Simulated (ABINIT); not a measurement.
Crystal: HgS.

```
Hg S
1.0
     0.00000    2.79076    2.79076
     2.79076    0.00000    2.79076
     2.79076    2.79076    0.00000
Hg S
1 1
Direct
  0.00000 0.00000 0.00000
  0.50000 0.50000 0.50000
```

Measurements of this composition are mostly on another form, of space group No. 152.

Base run:

```yaml
Program: ABINIT 10.8.3 (patched build)
Functional: PBEsol
Potentials_or_basis: JTH PAW PBE v2.0
Cutoff: 544 eV
k_mesh: 8 × 8 × 8
Occupations: fermi-dirac, width 0.05 eV
Spin: spin-orbit coupling, no magnetisation
```

Its results: band gap on the k mesh none (metal or under the smearing width); pressure -5.3 GPa.

The run is repeated on the same cell with these changes: functional from PBEsol to SOGGA. What comes out?

Band gap on the k mesh none (metal or under the smearing width); pressure -6.6 GPa.

Caveats: the PAW data sets were made with another functional, which shifts forces and pressure a little.

Wall times with 2 atoms in the input: PBEsol band structure with spin-orbit coupling, 8 min; SOGGA band structure with spin-orbit coupling, 12 min. They ran on one thread of Arm Neoverse V1. This isn't a like-for-like benchmark. The hosts were shared with other jobs, which can slow a run.
